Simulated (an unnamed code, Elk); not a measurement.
Do two all-electron codes agree on YbSe?

```yaml
crystal:
  lattice:
    - [0.00000, 2.93350, 2.93350]
    - [2.93350, 0.00000, 2.93350]
    - [2.93350, 2.93350, 0.00000]
  atoms:
    - { symbol: Yb, position: [0.00000, 0.00000, 0.00000] }
    - { symbol: Se, position: [0.50000, 0.50000, 0.50000] }
```

Atom numbers follow the list: Yb1, Se2.

The cell is COD entry 1010894, as deposited and not checked against the literature; nothing was relaxed. It is an old determination, and later ones may differ.

Where the f shell is localised, expect the real compound to differ from this run without U.

No spin–orbit coupling, which matters for the heavy atoms here.

Levels of theory: DFT, PBE, all-electron LAPW, scalar-relativistic (unnamed code); DFT, PBE, all-electron APW+lo, Dirac cores, scalar-relativistic bands (Elk 11.2.3 with local patches).

For LAPW: a Γ-centred 11×11×11 k mesh, Fermi–Dirac smearing of 0.08 eV, basis error target 0.25 meV/atom, no spin polarisation. Elk uses a Γ-centred 9×9×9 k mesh, Fermi–Dirac smearing of 0.0272 eV, R·Kmax = 8 on the mean sphere radius, lmax = 10.

Levels are in eV from the Fermi level of each run, named by the unnamed code's filling and matched by band index.

```json
{"quantity": "third level below zero at W (0.500, 0.250, 0.750)", "unnamed code": "-0.446", "Elk": "-0.251", "difference": "+0.195"}
{"quantity": "highest filled level at W (0.500, 0.250, 0.750)", "unnamed code": "-0.401", "Elk": "-0.206", "difference": "+0.195"}
{"quantity": "lowest empty level at W (0.500, 0.250, 0.750)", "unnamed code": "2.394", "Elk": "2.526", "difference": "+0.132"}
{"quantity": "third empty level at W (0.500, 0.250, 0.750)", "unnamed code": "2.960", "Elk": "3.086", "difference": "+0.126"}
{"quantity": "third level below zero at K (0.375, 0.375, 0.750)", "unnamed code": "-0.455", "Elk": "-0.261", "difference": "+0.194"}
{"quantity": "highest filled level at K (0.375, 0.375, 0.750)", "unnamed code": "-0.380", "Elk": "-0.185", "difference": "+0.195"}
{"quantity": "lowest empty level at K (0.375, 0.375, 0.750)", "unnamed code": "0.952", "Elk": "1.085", "difference": "+0.133"}
{"quantity": "third empty level at K (0.375, 0.375, 0.750)", "unnamed code": "4.416", "Elk": "4.556", "difference": "+0.140"}
{"quantity": "third level below zero at L (0.500, 0.500, 0.500)", "unnamed code": "-0.452", "Elk": "-0.257", "difference": "+0.195"}
{"quantity": "highest filled level at L (0.500, 0.500, 0.500)", "unnamed code": "-0.414", "Elk": "-0.218", "difference": "+0.196"}
{"quantity": "lowest empty level at L (0.500, 0.500, 0.500)", "unnamed code": "2.496", "Elk": "2.629", "difference": "+0.133"}
{"quantity": "third empty level at L (0.500, 0.500, 0.500)", "unnamed code": "4.304", "Elk": "4.451", "difference": "+0.147"}
```

(1) How closely do the listed levels (all under 8 eV) agree, and where least?

## Answers

(1) On average within 165 meV; the largest difference is 196 meV, for the highest filled level at L (0.500, 0.500, 0.500). Mesh, smearing or basis can differ between the runs, so the differences give a measure of numerical error and don't rank the programs.

Wall time with 2 atoms in the input: unnamed code, 24 s, on one thread (processor not recorded). Time covers all that its run computed. The unnamed code was a development build.
